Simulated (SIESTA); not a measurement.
Runs of SIESTA 5.4.2 on Mn3Si. It takes space group Fm-3m (No. 225, cubic). Conventional cell: a = 5.722 Å, b = 5.722 Å, c = 5.722 Å, α = 90.00°, β = 90.00°, γ = 90.00°. Mn (site symmetry -43m) is surrounded by 4 Mn at 2.48 Å and 4 Si at 2.48 Å. Around Mn (site symmetry m-3m) lie 8 Mn at 2.48 Å. Around Si (site symmetry m-3m) lie 8 Mn at 2.48 Å. 

```csv
fixed moment (μB),pressure (GPa),moment (μB)
15.0,97.6,15.00
12.0,51.1,12.00
9.0,20.8,9.00
6.0,0.8,6.00
3.0,(a),3.00
```

Alike in all rows: task single point; level PBE; potentials or basis PseudoDojo 0.4 standard (PBE files), DZP (energy shift 0.003 Ry; two zetas on semicore shells); spin collinear, ferromagnetic start; cell as given; k mesh 6 × 6 × 6; smearing fermi-dirac 0.05 eV; grid cutoff 800 Ry; energy shift 0.003 Ry.

**Question.** Estimate the missing entries.

**Answer.** (a) -11.3.

Caveats: short orbitals over semicore shells can move pressures by several GPa; the basis of atomic orbitals isn't converged, which shifts pressures, moduli and gaps; the total moment is fixed, so each spin has its own Fermi level; the moment is held away from its start (some runs); the pressure on the cell as given is tens of GPa (some runs).

Cost: 5 timed runs behind this (PBE single point; inputs of 4 atoms) took 2.4 to 3.2 min of wall time each (median 2.7 min), on one thread of Intel Xeon 6975P-C (Granite Rapids). Launch command of the longest: `siesta < Mn3Si.fdf > Mn3Si.out 2>&1`. The hosts were shared with other jobs, which can slow a run.
